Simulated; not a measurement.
# CrSBr (Pmmn): further runs

The runs below take CrSBr through single point, with PBEsol.

Program: an electronic-structure code. These are calculated values, not measurements. Logs are shortened: lines on timing, memory, paths and dates and some standing lists are left out, and cuts for length are marked.

### 1 The crystal as given

It takes space group Pmmn (No. 59, orthorhombic). Conventional cell: a = 3.540 Å, b = 4.755 Å, c = 8.394 Å, α = 90.00°, β = 90.00°, γ = 90.00°. Around Br (site symmetry mm2) lie 2 Cr at 2.51 Å. Cr (site symmetry mm2) is surrounded by 4 S at 2.39 to 2.42 Å and 2 Br at 2.51 Å. Around S (site symmetry mm2) lie 4 Cr at 2.39 to 2.42 Å.

The cell is a database's computed one.

### 2 Single point, PBEsol, collinear spin, ferromagnetic start, 22.14 Å³/atom (volume scaled by 0.94)

Contents of input.yaml:

```yaml
crystal:
  lattice:
    - [3.4681816533, 0.0, 0.0]
    - [0.0, 4.6583941646, 0.0]
    - [0.0, 0.0, 8.222687282]
  atoms:
    - { symbol: Br, position: [0.5, 0.5, 0.33404214] }
    - { symbol: Br, position: [0.0, 0.0, 0.66595786] }
    - { symbol: Cr, position: [0.0, 0.5, 0.1212566], spin: 3.0 }
    - { symbol: Cr, position: [0.5, 0.0, 0.8787434], spin: 3.0 }
    - { symbol: S, position: [0.0, 0.0, 0.07049857] }
    - { symbol: S, position: [0.5, 0.5, 0.92950143] }
kpoints:
  mp_grid: { grid: [8, 6, 3] }
scf:
  occupations: { method: fermi_dirac, width: 0.05 }
hamiltonian:
  xc: pbesol
  pseudopotentials: { kind: all_electron, lapw: { basis_error: 0.001 } }
magnetization:
  spin_polarized: true
output:
  forces: true
  stress: true
  eigenvalues: true
```

Potentials or basis: all-electron LAPW, scalar-relativistic.

Launch:

```
> dft run input.yaml --threads 4 --pin off --max-ram 14336MiB --backend cpu --events-out ev --progress --plain --runs-dir out
```

The log of the run:

```text
Warning: RAYON_NUM_THREADS=4 ignored (pool sized by the plan → 4); use --threads N
LAPW: plane waves up to 8.805 Å⁻¹, error target 1.0e-3 eV per atom; small_component_spin mean_spin; S in spheres of 1.092 Å, 14 of its electrons in bands, Dirac shells []; Cr in spheres of 1.252 Å, 14 of its electrons in bands, Dirac shells []; Br in spheres of 1.212 Å, 25 of its electrons in bands, Dirac shells [] (how accurate: hamiltonian.pseudopotentials.lapw.basis_error, Limitations)
Engine: dft, aarch64-unknown-linux-gnu
Pseudopotentials: kind: all_electron
Pseudopotential: Br, LAPW, valence charge 25, lapw/all_electron/scalar/gaussian/Br, Koelling and Harmon's equation, gaussian nucleus
Pseudopotential: Cr, LAPW, valence charge 14, lapw/all_electron/scalar/gaussian/Cr, Koelling and Harmon's equation, gaussian nucleus
Pseudopotential: S, LAPW, valence charge 14, lapw/all_electron/scalar/gaussian/S, Koelling and Harmon's equation, gaussian nucleus
Functional definition: PBEsol
  exchange = pbesol_x
  correlation = pbesol_c
Crystal: 6 atoms, lattice volume = 132.847 Å³
Basis set: ecut = 295.3594545506921 eV, 1523 PW (Γ), exchange–correlation at level 2
Bands: 68, of which v1, the nominal top of the filled ones, is band 53 counted from 1 (52 counted from 0)
Symmetry: 8 space group operations
Space group: Pmmn (ITA 59), of the structure as read, at distance tolerance 5.1e-5 Å
Magnetic group: BNS 59.405 (UNI 503), of the structure as read, at distance tolerance 5.1e-5 Å
k-points: 40 of 144
Non-local potential: Br, projectors of the file, none
Non-local potential: Cr, projectors of the file, none
Non-local potential: S, projectors of the file, none
Initial density: superposition of atomic densities (chi_scale 0.1, normalization cell, long waves of neutral atoms (reshape's long-wave potential 2.12 eV rms, cloud 2.59 Å wide))
Starting moments: Σ|m| = 6 μB on 2 of 6 sites
Initial wavefunctions: plane waves of lowest kinetic energy (no species holds an atomic orbital)
Functional: x = pbesol(κ = 0.804, μ = 0.12345679012345678), c = pbesol(β = 0.046)
iter 1 solved again at ethr=2.92e-3 eV; its pass at ethr=1.00e-1 eV (dr2=3.09e0 eV) is discarded
SCF iter   1: F=—  HF=-220585.909312 eV  |F-HF|=—  |Δ(HF+E_count)|=         —  Δρ=2.38e-2 (↑1.83e-2 ↓2.38e-2)  dr2=3.09e0  dr2_m=3.75e-2  M=6.000 μB ∫|m|=6.211 μB  β_m=0.30  ethr=2.92e-3  ⟨swp⟩=2.0  Hψ=36437  notcnv=0
Mixer restart at iter 1: flushing history
preconditioner: auto → none  [metal: Δε(μ)=0.119 eV  Ē_g=10.588 eV  σ=0.050 eV  W_gap=0.43  n_scr=38 (ndim 8)  ℏωp=19.9 eV  f_vac=0.202  D(μ)=0.35/eV (n_scr^D=0)  sad-step TF]
SCF iter   2: F=—  HF=-220586.597102 eV  |F-HF|=—  |Δ(HF+E_count)|=   6.88e-1  Δρ=1.45e-2 (↑8.02e-3 ↓1.45e-2)  dr2=9.68e-1  dr2_m=4.57e-2  M=6.000 μB ∫|m|=6.365 μB  β_m=0.34  ethr=2.92e-3  ⟨swp⟩=3.0  Hψ=16920  notcnv=0
SCF iter   3: F=—  HF=-220586.723120 eV  |F-HF|=—  |Δ(HF+E_count)|=   1.26e-1  Δρ=8.96e-3 (↑5.40e-3 ↓8.96e-3)  dr2=3.15e-1  dr2_m=2.63e-2  M=6.000 μB ∫|m|=6.427 μB  β_m=0.46  ethr=9.13e-4  ⟨swp⟩=3.0  Hψ=17849  notcnv=0
SCF iter   4: F=—  HF=-220586.875354 eV  |F-HF|=—  |Δ(HF+E_count)|=   1.52e-1  Δρ=5.09e-3 (↑3.33e-3 ↓5.09e-3)  dr2=2.15e-1  dr2_m=9.13e-3  M=6.000 μB ∫|m|=6.445 μB  β_m=0.55  ethr=2.97e-4  ⟨swp⟩=3.0  Hψ=17534  notcnv=0
iter 5 solved again at ethr=1.11e-6 eV; its pass at ethr=2.03e-4 eV (dr2=1.17e-3 eV) is discarded
SCF iter   5: F=—  HF=-220586.897322 eV  |F-HF|=—  |Δ(HF+E_count)|=         —  Δρ=6.47e-4 (↑6.47e-4 ↓5.33e-4)  dr2=1.17e-3  dr2_m=3.04e-4  M=6.000 μB ∫|m|=6.489 μB  β_m=0.55  ethr=1.11e-6  ⟨swp⟩=2.4  Hψ=27746  notcnv=0
Mixer restart at iter 5: flushing history
the basis was enlarged: its passes take 2.1 MiB over the memory plan, 4 of 4 planned eigensolver slots
SCF iter   6: F=—  HF=-220586.897835 eV  |F-HF|=—  |Δ(HF+E_count)|=   5.13e-4  Δρ=3.33e-4 (↑1.74e-4 ↓3.33e-4)  dr2=6.40e-4  dr2_m=4.27e-5  M=6.000 μB ∫|m|=6.485 μB  β_m=0.61  ethr=1.11e-6  ⟨swp⟩=3.0  Hψ=16191  notcnv=0
SCF iter   7: F=—  HF=-220586.898683 eV  |F-HF|=—  |Δ(HF+E_count)|=   8.48e-4  Δρ=2.43e-4 (↑2.43e-4 ↓2.05e-4)  dr2=1.39e-3  dr2_m=1.58e-5  M=6.000 μB ∫|m|=6.487 μB  β_m=0.58  ethr=6.04e-7  ⟨swp⟩=3.0  Hψ=16484  notcnv=0
SCF iter   8: F=—  HF=-220586.898664 eV  |F-HF|=—  |Δ(HF+E_count)|=   1.89e-5  Δρ=1.30e-4 (↑1.26e-4 ↓1.30e-4)  dr2=5.80e-4  dr2_m=1.18e-6  M=6.000 μB ∫|m|=6.486 μB  β_m=0.45  ethr=6.04e-7  ⟨swp⟩=3.0  Hψ=16513  notcnv=0
SCF iter   9: F=—  HF=-220586.898540 eV  |F-HF|=—  |Δ(HF+E_count)|=   1.23e-4  Δρ=4.45e-5 (↑4.45e-5 ↓1.79e-5)  dr2=7.80e-6  dr2_m=5.71e-7  M=6.000 μB ∫|m|=6.485 μB  β_m=0.42  ethr=5.47e-7  ⟨swp⟩=2.0  Hψ=15144  notcnv=0
SCF iter  10: F=—  HF=-220586.898542 eV  |F-HF|=—  |Δ(HF+E_count)|=   2.04e-6  Δρ=2.09e-5 (↑2.09e-5 ↓8.91e-6)  dr2=5.09e-7  dr2_m=2.31e-7  M=6.000 μB ∫|m|=6.485 μB  β_m=0.65  ethr=7.36e-9  ⟨swp⟩=2.9  Hψ=15612  notcnv=0
SCF iter  11: F=—  HF=-220586.898544 eV  |F-HF|=—  |Δ(HF+E_count)|=   1.39e-6  Δρ=4.35e-6 (↑4.35e-6 ↓2.90e-6)  dr2=3.10e-8  dr2_m=1.37e-8  M=6.000 μB ∫|m|=6.484 μB  β_m=0.72  ethr=4.80e-10  ⟨swp⟩=3.0  Hψ=15840  notcnv=0
SCF iter  12: F=—  HF=-220586.898544 eV  |F-HF|=—  |Δ(HF+E_count)|=   4.72e-8  Δρ=9.48e-7 (↑9.48e-7 ↓8.23e-7)  dr2=6.87e-9  dr2_m=2.97e-10  M=6.000 μB ∫|m|=6.484 μB  β_m=0.64  ethr=2.92e-11  ⟨swp⟩=3.0  Hψ=16339  notcnv=0
SCF iter  13: F=-220586.898544 eV  HF=-220586.898544 eV  |F-HF|=1.75e-10  |Δ(HF+E_count)|=   3.70e-9  Δρ=2.71e-7 (↑1.62e-7 ↓2.71e-7)  dr2=2.26e-10  dr2_m=2.95e-11  M=6.000 μB ∫|m|=6.484 μB  ethr=9.80e-12 (applied; sched 6.48e-12)  ⟨swp⟩=2.6  Hψ=15291  notcnv=0
SCF 1 converged in 13 iterations: F = -220586.898544 eV  dr2 = 2.26e-10
SCF converged after 13 iterations
Magnetization: 6.0000 μB (56.0000 up, 50.0000 down)
Absolute magnetization: 6.4843 μB (∫|ρ↑−ρ↓|)
Spin contamination: 0.1021 ħ² per cell (⟨S²⟩ above its minimum at these occupations)
Per-site moments (μB) at R_I (Å): [(0.0296114092881119, 1.2117085968698196), (0.0296114092881119, 1.2117085968698196), (2.8368391633047523, 1.251706159366106), (2.8368391633047523, 1.251706159366106), (-0.07094632103889253, 1.0920490926169562), (-0.07094632103889253, 1.0920490926169562)]
Free energy (F): -220586.898544 eV
Harris-Foulkes:  -220586.898544 eV  (|F-HF|=1.75e-10)
Internal energy: -220586.897973 eV  (E = F + TS)
E sigma→0 (E₀):  -220586.898258 eV
Entropy (-TS):   -0.000571 eV (-0.095 meV/atom)
Fermi energy:    7.878358 eV
--- Per-component energies (eV) ---
  E_band       = -6954.492914
  E_kinetic    = 224887.164942
  E_xc         = -8890.034795
  E_electrostatic = -436584.028119  (all electrons and nuclei)
  E_smearing   = -0.000571  (= −TS)
  E_closure    = 0.000000  (closes the sum)
  E_atoms      = -220549.569842  (free atoms, spherical and without spin; not in F)
  Σ components = -220586.898544   (vs F -220586.898544, Δ=0.00e0)
  Basis errors (estimates in eV, not in F): energy 3.8e-4 per atom: plane waves 3.3e-4 (1.9e-4 summed), levels above the bands 1.1e-75, relativity 2.4e-8, radial functions 4.8e-5, core shells 6.7e-8; eigenvalues (radial functions only) 1.9e-6; not estimated: angular momenta, meshes, grids; target (lapw.basis_error) 1.0e-3; muffin-tin radii S 1.092 Å, Cr 1.252 Å, Br 1.212 Å
--- Forces (eV/Å), atoms counted from 1 ---
  atom   1  Br     0.00000000     0.00000000     0.26240331
  atom   2  Br     0.00000000     0.00000000    -0.26240331
  atom   3  Cr     0.00000000     0.00000000    -0.01083681
  atom   4  Cr     0.00000000     0.00000000     0.01083681
  atom   5  S      0.00000000     0.00000000     0.03289910
  atom   6  S      0.00000000     0.00000000    -0.03289910
  max |Σ_I F_I| component: 0.00e0 eV/Å
--- Stress (GPa, compression-positive) ---
        1.628090       0.000000       0.000000
        0.000000       0.672447       0.000000
        0.000000       0.000000       1.837579
  P = ⅓ Tr σ = 1.3794 GPa (13.794 kbar)
--- Band table (eV; the first three rows and the last of 80) ---
  k-point 0 ↑: bands = ["-223.9259", "-223.9259", "-197.4625", "-197.4625", "-159.5771", "-159.5771", "-159.5721", "-159.5721", "-159.4969", "-159.4969", "-142.5204", "-142.5203", "-142.5117", "-142.5117", "-142.4978", "-142.4978", "-64.8826", "-64.8807", "-53.1185", "-53.1185", "-53.1146", "-53.1146", "-53.0574", "-53.0574", "-53.0535", "-53.0535", "-53.0377", "-53.0376", "-36.3894", "-36.3751", "-36.3628", "-36.3521", "-36.3233", "-36.3165", "-7.7521", "-7.3712", "-6.3286", "-4.5662", "1.7758", "2.2721", "2.9214", "3.6297", "4.3020", "4.4409", "4.5793", "4.6112", "5.2872", "5.9322", "5.9564", "6.2451", "6.4843", "6.5801", "6.6293", "6.8827", "7.4265", "7.5417", "8.1841", "8.2119", "9.5874", "9.7193", "12.3628", "12.4711", "14.2215", "14.9501", "15.0111", "15.5382", "16.5142", "16.9914"]
  k-point 1 ↑: bands = ["-223.9259", "-223.9259", "-197.4625", "-197.4625", "-159.5771", "-159.5771", "-159.5721", "-159.5721", "-159.4969", "-159.4969", "-142.5204", "-142.5203", "-142.5117", "-142.5117", "-142.4978", "-142.4978", "-64.8826", "-64.8807", "-53.1185", "-53.1185", "-53.1146", "-53.1146", "-53.0574", "-53.0574", "-53.0535", "-53.0535", "-53.0377", "-53.0376", "-36.3894", "-36.3751", "-36.3628", "-36.3521", "-36.3233", "-36.3165", "-7.6757", "-7.4797", "-6.2925", "-4.5661", "1.7782", "2.0978", "3.1724", "3.6359", "4.2646", "4.2975", "4.7469", "4.7950", "5.3683", "5.5532", "5.9565", "6.2799", "6.4840", "6.5476", "6.5800", "6.8013", "7.2227", "7.7331", "8.1047", "8.3036", "9.6378", "9.7133", "12.6372", "13.1751", "14.1671", "14.4278", "15.0913", "15.3779", "15.9576", "16.7955"]
  k-point 2 ↑: bands = ["-223.9259", "-223.9259", "-197.4625", "-197.4625", "-159.5771", "-159.5771", "-159.5721", "-159.5721", "-159.4969", "-159.4969", "-142.5204", "-142.5203", "-142.5117", "-142.5117", "-142.4978", "-142.4978", "-64.8825", "-64.8808", "-53.1185", "-53.1185", "-53.1146", "-53.1146", "-53.0574", "-53.0574", "-53.0535", "-53.0535", "-53.0377", "-53.0376", "-36.3892", "-36.3775", "-36.3609", "-36.3524", "-36.3228", "-36.3170", "-7.7010", "-7.3762", "-6.2300", "-4.6794", "1.5334", "2.5459", "2.7954", "3.6483", "4.2321", "4.3665", "4.4268", "4.6695", "5.2876", "5.7549", "5.7925", "5.8901", "6.3848", "6.6817", "6.7894", "7.0272", "7.1072", "7.1190", "8.7562", "9.2320", "9.6429", "9.7869", "12.7092", "12.8593", "14.4197", "14.4322", "14.6794", "15.6422", "16.6067", "16.8665"]
  k-point 39 ↓: bands = ["-223.9226", "-223.9226", "-197.4850", "-197.4850", "-159.5767", "-159.5767", "-159.5738", "-159.5738", "-159.4844", "-159.4844", "-142.5527", "-142.5527", "-142.5444", "-142.5444", "-142.5274", "-142.5274", "-61.9921", "-61.9921", "-53.1217", "-53.1217", "-53.1178", "-53.1178", "-53.0475", "-53.0475", "-53.0456", "-53.0456", "-53.0243", "-53.0243", "-33.5414", "-33.5414", "-33.5312", "-33.5312", "-33.4797", "-33.4797", "-6.9588", "-6.9588", "-4.9478", "-4.9478", "1.5402", "1.5402", "3.2074", "3.2074", "4.0404", "4.0404", "4.4669", "4.4669", "4.7518", "4.7518", "5.6467", "5.6467", "9.1768", "9.1768", "9.7221", "9.7221", "9.8473", "9.8473", "11.1637", "11.1637", "11.3055", "11.3055", "14.0399", "14.0399", "15.0152", "15.0152", "15.9110", "15.9110", "16.5416", "16.5416"]
```

Wall time 73 s (4 threads of Arm Neoverse V1, shared host); peak memory 1.4 GiB.

What came out:

```yaml
Free_energy: -220586.8985 eV
Pressure: 1.4 GPa
Largest_force: 0.262 eV/Å
Band_gap_on_the_k_mesh: 0.37 eV, direct
Net_moment: 6.00 μB per cell
Absolute_moment: 6.48 μB per cell
Site_moments: Br +0.03; Cr +2.84; S -0.07 μB
```

Caveat: an odd mesh through Γ misses points on the zone boundary, where band edges often lie; only a ferromagnetic start was run, and an antiferromagnetic order may lie lower in energy.

### 3 Single point, PBEsol, collinear spin, ferromagnetic start, 22.61 Å³/atom (volume scaled by 0.96)

Changes to input.yaml since step 2:

```diff
@@ -2,5 +2,5 @@
   lattice:
-    - [3.4681816533, 0.0, 0.0]
-    - [0.0, 4.6583941646, 0.0]
-    - [0.0, 0.0, 8.222687282]
+    - [3.4926062724, 0.0, 0.0]
+    - [0.0, 4.6912008382, 0.0]
+    - [0.0, 0.0, 8.2805954384]
   atoms:
```

Potentials or basis: all-electron LAPW, scalar-relativistic.

Launch:

```
> dft run input.yaml --threads 4 --pin off --max-ram 14336MiB --backend cpu --events-out ev --progress --plain --runs-dir out
```

Wall time 73 s (4 threads of Arm Neoverse V1, shared host); peak memory 1.4 GiB.

Results (log left out):

- Free energy: -220586.9085 eV
- Pressure: -0.2 GPa
- Largest force: 0.101 eV/Å
- Band gap on the k mesh: 0.35 eV, direct
- Net moment: 6.00 μB per cell
- Absolute moment: 6.54 μB per cell
- Site moments: Br +0.02; Cr +2.86; S -0.08 μB

Caveat: an odd mesh through Γ misses points on the zone boundary, where band edges often lie; only a ferromagnetic start was run, and an antiferromagnetic order may lie lower in energy.

### 4 Single point, PBEsol, collinear spin, ferromagnetic start, 23.08 Å³/atom (volume scaled by 0.98)

Changes to input.yaml since step 3:

```diff
@@ -2,5 +2,5 @@
   lattice:
-    - [3.4926062724, 0.0, 0.0]
-    - [0.0, 4.6912008382, 0.0]
-    - [0.0, 0.0, 8.2805954384]
+    - [3.5166939734, 0.0, 0.0]
+    - [0.0, 4.7235549699, 0.0]
+    - [0.0, 0.0, 8.3377047978]
   atoms:
```

Launch:

```
> dft run input.yaml --threads 4 --pin off --max-ram 14336MiB --backend cpu --events-out ev --progress --plain --runs-dir out
```

It took 72 s on 4 threads of Arm Neoverse V1, shared host; peak memory 1.4 GiB.

It converged, with:

| Property | Result |
| --- | --- |
| Free energy | -220586.8921 eV |
| Pressure | -1.6 GPa |
| Largest force | 0.225 eV/Å |
| Band gap on the k mesh | 0.34 eV, direct |
| Net moment | 6.00 μB per cell |
| Absolute moment | 6.59 μB per cell |
| Site moments | Br +0.02; Cr +2.89; S -0.09 μB |

Caveat: an odd mesh through Γ misses points on the zone boundary, where band edges often lie; only a ferromagnetic start was run, and an antiferromagnetic order may lie lower in energy.

### 5 Single point, PBEsol, collinear spin, ferromagnetic start, 23.55 Å³/atom

Changes to input.yaml since step 4:

```diff
@@ -2,5 +2,5 @@
   lattice:
-    - [3.5166939734, 0.0, 0.0]
-    - [0.0, 4.7235549699, 0.0]
-    - [0.0, 0.0, 8.3377047978]
+    - [3.54045614, 0.0, 0.0]
+    - [0.0, 4.75547185, 0.0]
+    - [0.0, 0.0, 8.39404235]
   atoms:
```

Launch:

```
> dft run input.yaml --threads 4 --pin off --max-ram 14336MiB --backend cpu --events-out ev --progress --plain --runs-dir out
```

It took 75 s on 4 threads of Arm Neoverse V1, shared host; peak memory 1.4 GiB.

It converged, with:

* Free energy: -220586.8521 eV
* Pressure: -2.9 GPa
* Largest force: 0.340 eV/Å
* Band gap on the k mesh: 0.32 eV, direct
* Net moment: 6.00 μB per cell
* Absolute moment: 6.65 μB per cell
* Site moments: Br +0.01; Cr +2.91; S -0.10 μB

Caveat: an odd mesh through Γ misses points on the zone boundary, where band edges often lie; only a ferromagnetic start was run, and an antiferromagnetic order may lie lower in energy.

### 6 Single point, PBEsol, collinear spin, ferromagnetic start, 24.03 Å³/atom (volume scaled by 1.02)

Changes to input.yaml since step 5:

```diff
@@ -2,5 +2,5 @@
   lattice:
-    - [3.54045614, 0.0, 0.0]
-    - [0.0, 4.75547185, 0.0]
-    - [0.0, 0.0, 8.39404235]
+    - [3.5639035527, 0.0, 0.0]
+    - [0.0, 4.7869659589, 0.0]
+    - [0.0, 0.0, 8.4496336545]
   atoms:
```

Potentials or basis: all-electron LAPW, scalar-relativistic.

Launch:

```
> dft run input.yaml --threads 4 --pin off --max-ram 14336MiB --backend cpu --events-out ev --progress --plain --runs-dir out
```

It took 74 s on 4 threads of Arm Neoverse V1, shared host; peak memory 1.4 GiB.

Results (log left out):

```yaml
Free_energy: -220586.7910 eV
Pressure: -4.0 GPa
Largest_force: 0.446 eV/Å
Band_gap_on_the_k_mesh: 0.30 eV, direct
Net_moment: 6.00 μB per cell
Absolute_moment: 6.70 μB per cell
Site_moments: Br +0.01; Cr +2.94; S -0.11 μB
```

Caveat: an odd mesh through Γ misses points on the zone boundary, where band edges often lie; only a ferromagnetic start was run, and an antiferromagnetic order may lie lower in energy.

### 7 Single point, PBEsol, collinear spin, ferromagnetic start, 24.50 Å³/atom (volume scaled by 1.04)

Changes to input.yaml since step 6:

```diff
@@ -2,5 +2,5 @@
   lattice:
-    - [3.5639035527, 0.0, 0.0]
-    - [0.0, 4.7869659589, 0.0]
-    - [0.0, 0.0, 8.4496336545]
+    - [3.5870464321, 0.0, 0.0]
+    - [0.0, 4.8180510244, 0.0]
+    - [0.0, 0.0, 8.504502943]
   atoms:
```

Launch:

```
> dft run input.yaml --threads 4 --pin off --max-ram 14336MiB --backend cpu --events-out ev --progress --plain --runs-dir out
```

It took 74 s on 4 threads of Arm Neoverse V1, shared host; peak memory 1.4 GiB.

It converged, with:

- Free energy: -220586.7111 eV
- Pressure: -5.0 GPa
- Largest force: 0.555 eV/Å
- Band gap on the k mesh: 0.28 eV, direct
- Net moment: 6.00 μB per cell
- Absolute moment: 6.76 μB per cell
- Site moments: Br +0.00; Cr +2.96; S -0.12 μB

Caveat: an odd mesh through Γ misses points on the zone boundary, where band edges often lie; only a ferromagnetic start was run, and an antiferromagnetic order may lie lower in energy.

### 8 Single point, PBEsol, collinear spin, ferromagnetic start, 24.97 Å³/atom (volume scaled by 1.06)

Changes to input.yaml since step 7:

```diff
@@ -2,5 +2,5 @@
   lattice:
-    - [3.5870464321, 0.0, 0.0]
-    - [0.0, 4.8180510244, 0.0]
-    - [0.0, 0.0, 8.504502943]
+    - [3.6098944776, 0.0, 0.0]
+    - [0.0, 4.8487400749, 0.0]
+    - [0.0, 0.0, 8.558673212]
   atoms:
```

Launch:

```
> dft run input.yaml --threads 4 --pin off --max-ram 14336MiB --backend cpu --events-out ev --progress --plain --runs-dir out
```

It took 75 s on 4 threads of Arm Neoverse V1, shared host; peak memory 1.4 GiB.

The run converged. Its results:

```yaml
Free_energy: -220586.6146 eV
Pressure: -5.9 GPa
Largest_force: 0.681 eV/Å
Band_gap_on_the_k_mesh: 0.26 eV, direct
Net_moment: 6.00 μB per cell
Absolute_moment: 6.82 μB per cell
Site_moments: Br -0.01; Cr +2.99; S -0.13 μB
```

Caveat: an odd mesh through Γ misses points on the zone boundary, where band edges often lie; only a ferromagnetic start was run, and an antiferromagnetic order may lie lower in energy.
